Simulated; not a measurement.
# SrHg: properties at the relaxed cell

One table from this session's results is given with a row withheld; the runs are named, their logs left out.

Program: an electronic-structure code. Level of theory: DFT PBE, scalar-relativistic, plane waves, PAW. These are calculated values, not measurements.

1 further run of the same task is left out (set aside as unsound or not needed).

### The system as given

The structure is cubic, space group Pm-3m (No. 221). The conventional cell has a = 4.016 Å, b = 4.016 Å, c = 4.016 Å, α = 90.00°, β = 90.00°, γ = 90.00°. Sr (site symmetry m-3m) is surrounded by 8 Hg at 3.48 Å. Hg (site symmetry m-3m) is surrounded by 8 Sr at 3.48 Å.

As a file:

```cif
data_structure
_symmetry_space_group_name_H-M 'P 1'
_symmetry_Int_Tables_number 1
_cell_length_a 4.0159
_cell_length_b 4.0159
_cell_length_c 4.0159
_cell_angle_alpha 90.000
_cell_angle_beta 90.000
_cell_angle_gamma 90.000
_cell_volume 64.77
loop_
_atom_site_label
_atom_site_type_symbol
_atom_site_fract_x
_atom_site_fract_y
_atom_site_fract_z
_atom_site_occupancy
Sr1 Sr 0.50000 0.50000 0.50000 1
Hg1 Hg 0.00000 0.00000 0.00000 1
```

This cell was relaxed beforehand with the same method: volume 32.38 Å³/atom, gap on the mesh none (metal).

Set-up of the first run:

Input file input.yaml:

```yaml
crystal:
  lattice:
    - [4.0159095797, 0.0, 0.0]
    - [0.0, 4.0159095797, 0.0]
    - [0.0, 0.0, 4.0159095797]
  atoms:
    - { symbol: Sr, position: [0.5, 0.5, 0.5] }
    - { symbol: Hg, position: [0.0, 0.0, 0.0] }
basis:
  ecutwfc: 420
kpoints:
  mp_grid: { grid: [10, 10, 10] }
  band_path:
    path:
      - [[0.0, 0.0, 0.0], [0.0, 0.5, 0.0], [0.5, 0.5, 0.0], [0.0, 0.0, 0.0], [0.5, 0.5, 0.5], [0.0, 0.5, 0.0]]
      - [[0.5, 0.5, 0.5], [0.5, 0.5, 0.0]]
    npoints: 14
hamiltonian:
  xc: pbe
scf:
  occupations: { method: gaussian, width: 0.1 }
  n_extra_bands: 6
output:
  forces: true
  stress: true
  eigenvalues: true
  populations: true
  dos: { projected: true, de: 0.02, nscf_kmesh: { grid: [15, 15, 15] } }
  bader: true
  write_density: true
  write_potential: true
  elf: true
  volumetric_format: npy
```

Run with:

```sh
> dft run input.yaml --threads 1 --pin off --max-ram 2560MiB --backend cpu --events-out ev --progress --plain --runs-dir out
```

Steps of the session up to this table: Electronic structure at the relaxed geometry; The cell as listed, for comparison; The cell scaled to 0.97 of its volume; The cell scaled to 1.03 of its volume; Point at V/V0 = 0.94; The cell scaled to 1.06 of its volume; The cell scaled to 0.91 of its volume; The cell scaled to 1.10 of its volume; Volume × 0.88.

One of the session's tables, all rows but one given; the rest of the session is left out.

It belongs to the step «Equation of state». 

| volume (Å³/atom) | energy above the lowest point (meV/atom) | pressure (GPa) |
| --- | --- | --- |
| 28.497 | 52.1 | 4.81 |
| 29.469 | 27.8 | 3.29 |
| 30.440 | ? | ? |
| 31.412 | 2.9 | 0.94 |
| 32.383 | 0.0 | 0.02 |
| 33.355 | 2.3 | -0.76 |
| 34.326 | 9.0 | -1.41 |
| 35.622 | 23.6 | -2.13 |

**Question.** Estimate the row for volume (Å³/atom) = 30.440.

Worked estimate for «energy above the lowest point (meV/atom)». A straight line through the neighbours (29.469, 27.8) and (31.412, 2.9) gives 27.8 + (2.9 − 27.8) × (30.440 − 29.469) / (31.412 − 29.469) = 15.4; a parabola fitted to 4 rows on both sides gives 11.8.

The run gave: energy above the lowest point (meV/atom): 11.8; pressure (GPa): 2.02. In «energy above the lowest point (meV/atom)» the line misses by +3.6 and the parabola by 0.0.

Wall-clock times with 2 atoms in the input, where recorded: PBE single point (9 runs), 3.2 to 19 s each; PBE cell relaxation, 18 s. They ran on one thread of Arm Neoverse V1. The times give a sense of scale, and aren't a controlled comparison. The hosts were shared, and the program was a development build.
